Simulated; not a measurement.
A 2-atom cell of MgSe (F-43m) from a materials database, relaxed with r2SCAN: the symmetry is F-43m (No. 216, cubic); a = 5.947 Å in the conventional setting, 26.29 Å³ an atom. Mg is surrounded by 4 Se at 2.58 Å; Se is surrounded by 4 Mg at 2.58 Å. One-shot G0W0@r2SCAN on a 4×4×4 mesh (contour deformation, no spin-orbit coupling), from an r2SCAN gap of 3.328 eV over the mesh points (the G0W0 gap is direct on the mesh); the number N of bands summed and the screening cutoff rise together. (Simulation; spin polarisation is off.)

```csv
N,cutoff (eV),1000/N,G0W0 gap (eV)
98,80,10.204,4.336
210,140,4.762,4.445
```

Question: Lay a straight line in 1000/N through these rows.

Answer: The slope is -0.0200 eV per unit of 1000/N and the intercept 4.540 eV.

Question: Predict the gap at N = 376 (210 eV).

Answer: 4.540 + (-0.0200) × 2.660 = 4.487 eV; the run gives 4.487 eV, 0.000 eV from the line.

Question: With that run's result added, what limit do the last two rows suggest?

Answer: Their slope is (4.487 − 4.445)/(2.660 − 4.762) = -0.0200, which meets 1/N = 0 at 4.54 eV, against 4.540 eV from the first line. The two lines nearly agree; the k mesh isn't extrapolated.

Spin-orbit coupling is left out.

Cost: 3 timed runs behind this (inputs of 2 atoms) needed 11 s to 2.4 min of wall time each, on 2 threads of Arm Neoverse V1. Launch command: `dft run input.yaml --threads 2 --pin off --max-ram 3686MiB --backend cpu --events-out ev --progress --plain --runs-dir out`. The hosts were shared, so the times are rough. The program was a development build.
